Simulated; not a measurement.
The system is CuO.

```
Cu O
1.0
     2.30558   -1.72961    0.07281
     2.31576    1.74354    0.04815
    -0.70809   -0.03897    5.12907
Cu O
2 2
Direct
  0.01425 0.47965 0.06043
  0.47088 0.15407 0.47412
  0.56927 0.29603 0.26394
  0.44560 0.57025 0.70150
```

The cell isn't the ideal one: all atoms moved at random, sigma 0.25 Å a component, cell strained at random, sigma 0.03.

Base run:

```yaml
Program: an electronic-structure code
Functional: PBE
Potentials_or_basis: built-in PAW
Cutoff: "420 eV (not typed: the program's choice for these potentials)"
k_mesh: 10 × 10 × 5
Occupations: fermi-dirac, width 0.05 eV
Spin: no spin polarisation
Hubbard_terms: Cu d U = 3 eV
```

Its results: band gap on the k mesh none (metal or under the smearing width); pressure 98.6 GPa; largest force 42.448 eV/Å.

**Question.** After a change of settings the same cell gave: band gap on the k mesh none (metal or under the smearing width); pressure 98.1 GPa; largest force 42.306 eV/Å. Which change was it?
A. hubbard terms from Cu d U = 3 eV to Cu d U = 2 eV
B. hubbard terms from Cu d U = 3 eV to Cu d U = 5 eV
C. hubbard terms from Cu d U = 3 eV to none; hubbard projectors from ortho-atomic (the default) to none

**Answer.** A.

Caveats: the cell as given lies far from equilibrium; the run has no spin polarisation; U without spin polarisation on a metal has little footing; forces of over 1 eV/Å show positions far from the minimum, so gaps and moduli don't describe the material at rest.

Wall time of the runs with 4 atoms in the input: PBE band structure, 31 s; PBE+U band structure (7 runs), 36 to 40 s each. They ran on 2 threads of Intel Xeon Platinum 8259CL (Skylake/Cascade Lake). Launch command: `dft run input.yaml --threads 2 --pin off --max-ram 5632MiB --backend cpu --events-out ev --progress --plain --runs-dir out`. This isn't a like-for-like benchmark. The hosts were shared, and the program was a development build.
